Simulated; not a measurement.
# Cs2ZnBr4, one structure, two calculations

Cell: a COD entry whose atoms were relaxed with PBE, the cell held.

Space group Pnma (No. 62); a = 10.1960, b = 7.7700, c = 13.5170 Å.

```
site  Wyckoff  site symmetry       x       y       z
 Cs1       4c            .m.  0.4753  0.2500  0.8331
 Cs5       4c            .m.  0.6353  0.2500  0.4018
  Zn       4c            .m.  0.2375  0.2500  0.4216
Br13       4c            .m.  0.3115  0.2500  0.5924
Br17       4c            .m.  0.0020  0.2500  0.3972
Br21       8d              1  0.3303  0.9946  0.3472
```

One atom of each set is listed.

First run. All values are calculated (DFT, PBE, plane waves and PAW, scalar-relativistic, 420 eV cutoff, Γ-centred 3×4×2 k-points, Fermi–Dirac smearing 0.02 eV), not measured.

| site | V_zz (10²¹ V/m²) | η |
| --- | --- | --- |
| Cs1 | -3.56 | 0.39 |
| Cs5 | 1.74 | 0.35 |
| Zn | 0.75 | 0.08 |
| Br13 | 23.2 | 0.07 |
| Br17 | 24.3 | 0.02 |
| Br21 | 22.6 | 0.07 |

Second run. The same atoms and settings, except that the functional is r2SCAN and the cutoff is 500 eV.

Question: What does the second run give?

Answer: 

```tsv
site	V_zz	η	change of V_zz
Cs1	-3.88	0.50	-0.32
Cs5	2.11	0.19	+0.37
Zn	0.75	0.06	0.00
Br13	21.9	0.08	-1.38
Br17	22.7	0.00	-1.57
Br21	21.3	0.04	-1.39
```

The largest change of V_zz is on Br17, from 24.3 to 22.7. In per cent, |V_zz| changes by +9 to +22 on Cs, 0 on Zn, -6 on Br (all sites that start above 0.5). Where |V_zz| stays above 0.1, η moves most on Cs5, from 0.35 to 0.19.

Without spin–orbit coupling (the program notes it for Cs) the gradients can shift by some per cent, and by up to a factor of two, as the program warns.
For the second run: With these PAW files V_zz is typically within 2 to 3 % of all-electron values, but misses above 10 % occur on Zn.

Cost: of two timed runs behind this (inputs of 28 atoms), the shorter took 6.5 min of wall time and the longer 8.4 min, on one thread of Intel Xeon Platinum 8488C (Sapphire Rapids). Launch command: `dft run input.yaml --threads 1 --pin off --max-ram 3072MiB --backend cpu --events-out ev --progress --plain --runs-dir out`. The hosts were shared, so the times are rough. The program was a development build.
